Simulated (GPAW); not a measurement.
The system is Se.

```
Se
1.0
     4.36620    0.00000    0.00000
    -2.18310    3.78124    0.00000
     0.00000    0.00000    4.95360
Se
3
Direct
  0.77460 0.77460 0.00000
  0.00000 0.22540 0.66667
  0.22540 0.00000 0.33333
```

- Program: GPAW 26.7.0
- Task: relaxation of cell and atoms
- Functional: PBE
- Dispersion: D3(BJ)
- Potentials or basis: GPAW PAW data sets (gpaw-data 1.2.1)
- Cutoff: 600 eV
- Basis: pw
- k mesh: 7 × 7 × 6
- Occupations: fermi-dirac, width 0.05 eV
- Spin: no spin polarisation

At the start: pressure 0.8 GPa; volume 27.26 Å³/atom.

Problem. Where does the relaxation end?

Solution. Over 17 steps the energy falls by 25.4 meV/atom and the volume is 24.59 Å³/atom (-9.8 %); space group P3_121 (No. 152, to 0.05 Å).

Step by step:
| step | energy change (eV) | largest force (eV/Å) | pressure (GPa) | volume (Å³) |
| --- | --- | --- | --- | --- |
| 1 | 0.0000 | 0.4345 | 0.76 | 81.78 |
| 2 | -0.0061 | 0.3478 | 0.40 | 81.89 |
| 3 | -0.0138 | 0.2026 | -0.21 | 82.05 |
| 4 | -0.0185 | 0.0437 | -0.89 | 82.15 |
| 5 | -0.0202 | 0.0775 | -1.40 | 82.05 |
| 6 | -0.0228 | 0.1365 | -1.63 | 81.68 |
| 7 | -0.0286 | 0.1337 | -1.56 | 81.05 |
| 8 | -0.0368 | 0.0784 | -1.22 | 80.19 |
| 9 | -0.0454 | 0.0252 | -0.61 | 79.06 |
| 10 | -0.0513 | 0.1426 | 0.13 | 77.75 |
| 11 | -0.0563 | 0.1970 | 0.59 | 76.51 |
| 12 | -0.0644 | 0.1476 | 0.54 | 75.53 |
| 13 | -0.0724 | 0.0134 | -0.03 | 74.81 |
| 14 | -0.0746 | 0.1082 | -0.61 | 74.07 |
| 15 | -0.0751 | 0.0957 | -0.53 | 74.02 |
| 16 | -0.0757 | 0.0719 | -0.38 | 73.92 |
| 17 | -0.0763 | 0.0394 | -0.18 | 73.78 |

Final structure:
```yaml
crystal:
  lattice:
    - [4.08733, 0.00000, 0.00000]
    - [-2.04367, 3.53973, 0.00000]
    - [0.00000, 0.00000, 5.09962]
  atoms:
    - { symbol: Se, position: [0.75203, 0.75203, 0.00000] }
    - { symbol: Se, position: [0.00000, 0.24797, 0.66667] }
    - { symbol: Se, position: [0.24797, 0.00000, 0.33333] }
```

Caveat: the real-space grid changes only in steps as the cell moves.

Run time: the PBE+D3(BJ) cell relaxation behind this (3 atoms in its input) took 13 min of wall time on one thread of Arm Neoverse V2. The host was shared, so the time is rough.
